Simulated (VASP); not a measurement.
# BaZrO3 (Pm-3m) in VASP: notebook

Runs on BaZrO3. Level: PBE. Tasks: single point.

All numbers are computed with VASP 6.6.1; they aren't measurements. Logs are shortened: lines on timing, memory, paths and dates and some standing lists are left out, and cuts for length are marked.

## (1) The crystal as given

The structure is cubic, space group Pm-3m (No. 221). The conventional cell has a = 4.227 Å, b = 4.227 Å, c = 4.227 Å, α = 90.00°, β = 90.00°, γ = 90.00°. Around Ba (site symmetry m-3m) lie 12 O at 2.99 Å. Zr (site symmetry m-3m) has 6 O at 2.11 Å as nearest neighbours. Around O (site symmetry 4/mmm) lie 2 Zr at 2.11 Å.

## (2) Single point, PBE

The input, INCAR:

```
PREC = Accurate
ENCUT = 520
EDIFF = 1E-6
ISMEAR = 0
SIGMA = 0.05
LREAL = F
LASPH = T
NELM = 100
ALGO = Fast
ISIF = 2
LWAVE = F
LCHARG = T
GGA = PE
LELF = T
LVHAR = T
NBANDS = 28
```

The input, KPOINTS:

```
regular mesh
0
Gamma
  6 6 6
```

The input, POSCAR:

```
BaZrO3
1.0
    4.2272005361      0.0000000000      0.0000000000
    0.0000000000      4.2272005361      0.0000000000
    0.0000000000      0.0000000000      4.2272005361
Ba Zr O
1 1 3
Direct
    0.5000000000      0.5000000000      0.5000000000
    0.0000000000      0.0000000000      0.0000000000
    0.5000000000      0.0000000000      0.0000000000
    0.0000000000      0.5000000000      0.0000000000
    0.0000000000      0.0000000000      0.5000000000
```

Potentials or basis: VASP PAW PBE potentials, release 64 (Ba_sv, Zr_sv, O).

The run is started by

```sh
cat potpaw_PBE.64/Ba_sv/POTCAR potpaw_PBE.64/Zr_sv/POTCAR potpaw_PBE.64/O/POTCAR > POTCAR
mpirun -np 1 vasp_std > vasp.out
```

OUTCAR:

```text
PREC = Accurate
   ENCUT = 520
   EDIFF = 1E-6
   ISMEAR = 0
   LREAL = F
   LASPH = T
   NELM = 100
   ISIF = 2
   GGA = PE

 ion  position               nearest neighbor table
   1  0.500  0.500  0.500-   3 2.99   4 2.99   5 2.99   3 2.99   4 2.99   3 2.99   5 2.99   3 2.99
                             4 2.99   5 2.99   4 2.99   5 2.99   2 3.66   2 3.66   2 3.66   2 3.66
   2  0.000  0.000  0.000-   3 2.11   4 2.11   5 2.11   5 2.11   4 2.11   3 2.11   1 3.66   1 3.66
                             1 3.66   1 3.66   1 3.66   1 3.66   1 3.66   1 3.66
   3  0.500  0.000  0.000-   2 2.11   2 2.11   1 2.99   1 2.99   1 2.99   1 2.99
   4  0.000  0.500  0.000-   2 2.11   2 2.11   1 2.99   1 2.99   1 2.99   1 2.99
   5  0.000  0.000  0.500-   2 2.11   2 2.11   1 2.99   1 2.99   1 2.99   1 2.99

  LATTYP: Found a simple cubic cell.
 ALAT       =     4.2272005361

  Lattice vectors:

 A1 = (   4.2272005361,   0.0000000000,   0.0000000000)
 A2 = (   0.0000000000,   4.2272005361,   0.0000000000)
 A3 = (   0.0000000000,   0.0000000000,   4.2272005361)

Analysis of symmetry for initial positions (statically):
=====================================================================
 Subroutine PRICEL returns:
 Original cell was already a primitive cell.

 Routine SETGRP: Setting up the symmetry group for a
 simple cubic supercell.

 Subroutine GETGRP returns: Found 48 space group operations
 (whereof 48 operations were pure point group operations)
 out of a pool of 48 trial point group operations.

The static configuration has the point symmetry O_h .

Analysis of symmetry for dynamics (positions and initial velocities):
=====================================================================
 Subroutine PRICEL returns:
 Original cell was already a primitive cell.

 Routine SETGRP: Setting up the symmetry group for a
 simple cubic supercell.

 Subroutine GETGRP returns: Found 48 space group operations
 (whereof 48 operations were pure point group operations)
 out of a pool of 48 trial point group operations.

The dynamic configuration has the point symmetry O_h .

 Subroutine INISYM returns: Found 48 space group operations
 (whereof 48 operations are pure point group operations),
 and found     1 'primitive' translations

----------------------------------------------------------------------------------------

[... 94 lines left out ...]
   LREAL  =      F    real-space projection
   EDIFFG = 0.1E-04   stopping-criterion for IOM
   NSW    =      0    number of steps for IOM
   IBRION =     -1    ionic relax: 0-MD 1-quasi-New 2-CG
   NFREE  =      0    steps in history (QN), initial steepest desc. (CG)
   ISIF   =      2    stress and relaxation
   ISYM   =      2    0-nonsym 1-usesym 2-fastsym
   POTIM  = 0.5000    time-step for ionic-motion
   TEBEG  =    0.0;   TEEND  =   0.0 temperature during run
   PSTRESS=    0.0 pullay stress
   NELECT =      40.0000    total number of electrons
   NUPDOWN=      -1.0000    fix difference up-down
   EMIN   =  10.00;   EMAX   =-10.00  energy-range for DOS
   EFERMI =   0.00;   METHOD = LEGACY
   ISMEAR =     0;   SIGMA  =   0.05  broadening in eV -4-tet -1-fermi 0-gaus
   EFERMI_NEDOS =   21; number of points for ismear=-14 and -15
   IALGO  =     68    algorithm
   IMIX   =      4    mixing-type and parameters
     AMIX     =   0.40;   BMIX     =  1.00
     AMIX_MAG =   1.60;   BMIX_MAG =  1.00
  volume/ion in A,a.u.               =      15.11       101.95
  Fermi-wavevector in a.u.,A,eV,Ry     =   1.324470  2.502885 23.867606  1.754220
  Thomas-Fermi vector in A             =   2.454002
   LORBIT       =      0    0 simple, 1 ext, 2 COOP (PROOUT), +10 PAW based schemes
   GGA     = PE    functional components
   LHFCALC =     F    Hartree Fock is set to
   AEXX    =    0.0000 exact exchange contribution
   IVDW    =     0    specifies the selected vdW correction
   LEPSILON=     F    determine dielectric tensor
   LRPA    =     F    only Hartree local field effects (RPA)
 non-spin polarized calculation
 RMM-DIIS sequential band-by-band and
 Gauss-broadening in eV      SIGMA  =   0.05
  energy-cutoff  :      520.00
  volume of cell :       75.54
 maximum number of plane-waves:      2054
 NGX is ok and might be reduce to    32
   NGX = 15   NGY = 15   NGZ = 15

 number of electron      39.9999986 magnetization

 Free energy of the ion-electron system (eV)
  ---------------------------------------------------
  ext. energy  EPLUGINS =         0.00000000
  ---------------------------------------------------
  free energy    TOTEN  =       -41.72344920 eV

  energy without entropy =      -41.72344920  energy(sigma->0) =      -41.72344920

 E-fermi :   3.8466     XC(G=0): -10.6426

 val. band max:        3.6086505511   @ k =   0.5000   0.5000   0.5000
 cond. band min:       6.7412736065   @ k =   0.0000   0.0000   0.0000
 fundamental gap:      3.1326230554
 Fermi energy:         3.8465757355

 k-point     1 :       0.0000    0.0000    0.0000
  band No.  band energies     occupation
      1     -43.5699      2.00000
      2     -21.7865      2.00000
      3     -21.6971      2.00000
      4     -21.6971      2.00000
      5     -21.6971      2.00000
      6     -12.7183      2.00000
[... 609 lines left out ...]
     27      12.5852      0.00000
     28      12.6401      0.00000

------------------------ aborting loop because EDIFF is reached ----------------------------------------

  FORCE on cell =-STRESS in cart. coord.  units (eV):
  Direction    XX          YY          ZZ          XY          YZ          ZX
  --------------------------------------------------------------------------------------
  -------------------------------------------------------------------------------------
  Total        0.4436779      0.4436779      0.4436779     -0.0000000     -0.0000000      0.0000000
  in kB        9.4106550      9.4106550      9.4106550     -0.0000000     -0.0000000      0.0000000
  external PRESSURE =       9.4106550 kB  Pullay stress =       0.0000000 kB

 VOLUME and BASIS-vectors are now :
 -----------------------------------------------------------------------------
  energy-cutoff  :      520.00
  volume of cell :       75.54
      direct lattice vectors                 reciprocal lattice vectors
     4.227200536  0.000000000  0.000000000     0.236563180  0.000000000  0.000000000
     0.000000000  4.227200536  0.000000000     0.000000000  0.236563180  0.000000000
     0.000000000  0.000000000  4.227200536     0.000000000  0.000000000  0.236563180

 POSITION                                       TOTAL-FORCE (eV/Angst)
 -----------------------------------------------------------------------------------
      2.11360      2.11360      2.11360         0.000000      0.000000      0.000000
      0.00000      0.00000      0.00000         0.000000      0.000000      0.000000
      2.11360      0.00000      0.00000         0.000000      0.000000      0.000000
      0.00000      2.11360      0.00000         0.000000      0.000000      0.000000
      0.00000      0.00000      2.11360         0.000000      0.000000      0.000000
 -----------------------------------------------------------------------------------
    total drift:                                0.000000      0.000000     -0.000000

  FREE ENERGIE OF THE ION-ELECTRON SYSTEM (eV)
  ---------------------------------------------------
  free  energy   TOTEN  =       -41.7234492016 eV

  energy  without entropy=      -41.7234492016  energy(sigma->0) =      -41.72344920
```

OSZICAR:

```text
N       E                     dE             d eps       ncg     rms          rms(c)
DAV:   1     0.303661966663E+03    0.30366E+03   -0.22011E+04  1120   0.140E+03
DAV:   2    -0.305672846088E+02   -0.33423E+03   -0.32435E+03  1416   0.333E+02
DAV:   3    -0.486649931579E+02   -0.18098E+02   -0.18013E+02  1564   0.799E+01
DAV:   4    -0.493642000403E+02   -0.69921E+00   -0.69841E+00  1704   0.112E+01
[... 25 lines left out ...]
RMM:  30    -0.417234447156E+02   -0.14717E-05   -0.15034E-05  1030   0.105E-02    0.913E-04
RMM:  31    -0.417234461420E+02   -0.14263E-05   -0.15867E-05   820   0.865E-03    0.680E-04
RMM:  32    -0.417234471971E+02   -0.10552E-05   -0.11610E-05   789   0.823E-03    0.637E-04
RMM:  33    -0.417234483479E+02   -0.11507E-05   -0.12798E-05   718   0.772E-03    0.561E-04
RMM:  34    -0.417234492016E+02   -0.85378E-06   -0.96600E-06   739   0.740E-03
   1 F= -.41723449E+02 E0= -.41723449E+02  d E =-.602367E-13
```

stdout:

```text
POSCAR found type information on POSCAR BaZrO
 POSCAR found :  3 types and       5 ions
 scaLAPACK will be used
 LDA part: xc-table for (Slater+PW92), standard interpolation
 POSCAR, INCAR and KPOINTS ok, starting setup
 FFT: planning ... GRIDC
 FFT: planning ... GRID_SOFT
 FFT: planning ... GRID
 WAVECAR not read
 entering main loop
WARNING in EDDRMM: call to ZHEGV failed, returncode =   6  3      7
WARNING in EDDRMM: call to ZHEGV failed, returncode =   6  3     22
WARNING in EDDRMM: call to ZHEGV failed, returncode =   8  4     24
WARNING in EDDRMM: call to ZHEGV failed, returncode =   8  4     22
WARNING in EDDRMM: call to ZHEGV failed, returncode =   6  3     22
WARNING in EDDRMM: call to ZHEGV failed, returncode =   6  3     10
```

Wall time 33 s (1 thread of Intel Xeon 6975P-C (Granite Rapids), shared host); peak memory 0.2 GiB.

What came out:

- Free energy: -41.7234 eV
- Pressure: 0.9 GPa
- Band gap on the k mesh: 3.13 eV, indirect (least direct gap 3.38 eV)

Caveat: spin-orbit coupling is left out, which moves the levels of the heavy elements. A hybrid or GW would open this gap; PBE tends to underestimate it.

## (3) Single point, PBE

The input, INCAR:

```
SYSTEM = BaZrO3
PREC = Accurate
ENCUT = 520
EDIFF = 1E-7
ISMEAR = 0
SIGMA = 0.05
LREAL = .FALSE.
LASPH = .TRUE.
NELM = 80
ALGO = Normal
ISIF = 2
LWAVE = .FALSE.
LCHARG = .FALSE.
GGA = PE
NBANDS = 28
```

The input, KPOINTS:

```
regular mesh
0
G
  6 6 6
  0 0 0
```

POSCAR is that of step 2.

Potentials or basis: VASP PAW PBE potentials, release 64 (Ba_sv, Zr_sv, O).

The run is started by

```sh
cat potpaw_PBE.64/Ba_sv/POTCAR potpaw_PBE.64/Zr_sv/POTCAR potpaw_PBE.64/O/POTCAR > POTCAR
mpirun -np 1 vasp_std > vasp.out
```

OUTCAR:

```text
SYSTEM = BaZrO3
   PREC = Accurate
   ENCUT = 520
   EDIFF = 1E-7
   ISMEAR = 0
   LREAL = .FALSE.
   LASPH = .TRUE.
   NELM = 80
   ISIF = 2
   GGA = PE

 ion  position               nearest neighbor table
   1  0.500  0.500  0.500-   3 2.99   4 2.99   5 2.99   3 2.99   4 2.99   3 2.99   5 2.99   3 2.99
                             4 2.99   5 2.99   4 2.99   5 2.99   2 3.66   2 3.66   2 3.66   2 3.66
   2  0.000  0.000  0.000-   3 2.11   4 2.11   5 2.11   5 2.11   4 2.11   3 2.11   1 3.66   1 3.66
                             1 3.66   1 3.66   1 3.66   1 3.66   1 3.66   1 3.66
[... 822 lines left out ...]
  -------------------------------------------------------------------------------------
  Total        0.4444790      0.4444790      0.4444790     -0.0000000     -0.0000000      0.0000000
  in kB        9.4276459      9.4276459      9.4276459     -0.0000000     -0.0000000      0.0000000
  external PRESSURE =       9.4276459 kB  Pullay stress =       0.0000000 kB

 VOLUME and BASIS-vectors are now :
 -----------------------------------------------------------------------------
  energy-cutoff  :      520.00
  volume of cell :       75.54
      direct lattice vectors                 reciprocal lattice vectors
     4.227200536  0.000000000  0.000000000     0.236563180  0.000000000  0.000000000
     0.000000000  4.227200536  0.000000000     0.000000000  0.236563180  0.000000000
     0.000000000  0.000000000  4.227200536     0.000000000  0.000000000  0.236563180

 POSITION                                       TOTAL-FORCE (eV/Angst)
 -----------------------------------------------------------------------------------
      2.11360      2.11360      2.11360         0.000000      0.000000      0.000000
      0.00000      0.00000      0.00000         0.000000      0.000000      0.000000
      2.11360      0.00000      0.00000         0.000000      0.000000      0.000000
      0.00000      2.11360      0.00000         0.000000      0.000000      0.000000
      0.00000      0.00000      2.11360         0.000000      0.000000      0.000000
 -----------------------------------------------------------------------------------
    total drift:                                0.000000      0.000000     -0.000000

  FREE ENERGIE OF THE ION-ELECTRON SYSTEM (eV)
  ---------------------------------------------------
  free  energy   TOTEN  =       -41.7234586535 eV

  energy  without entropy=      -41.7234586535  energy(sigma->0) =      -41.72345865
```

Wall time 15 s (1 thread of Intel Xeon 6975P-C (Granite Rapids), shared host); peak memory 0.19 GiB.

Results:

| Property | Result |
| --- | --- |
| Free energy | -41.7235 eV |
| Pressure | 0.9 GPa |
| Band gap on the k mesh | 3.13 eV, indirect (least direct gap 3.38 eV) |

Levels at points of the mesh, in eV from the valence-band top:
| k point | band 16 | band 17 | band 18 | band 19 | band 20 | band 21 | band 22 | band 23 | band 24 | band 25 |
| --- | --- | --- | --- | --- | --- | --- | --- | --- | --- | --- |
| (0.00, 0.00, 0.00) | -0.95 | -0.95 | -0.25 | -0.25 | -0.25 | 3.13 | 3.13 | 3.13 | 4.62 | 4.62 |
| (0.50, 0.00, 0.00) | -1.69 | -1.69 | -1.61 | -0.49 | -0.49 | 3.55 | 5.54 | 5.54 | 6.34 | 6.56 |
| (0.50, 0.50, 0.00) | -2.32 | -0.93 | -0.93 | -0.85 | -0.07 | 5.52 | 5.52 | 6.31 | 6.34 | 7.51 |
| (0.50, 0.50, 0.50) | -2.52 | -2.52 | 0.00 | 0.00 | 0.00 | 5.88 | 5.88 | 5.88 | 6.78 | 6.78 |

Caveat: spin-orbit coupling is left out, which moves the levels of the heavy elements.
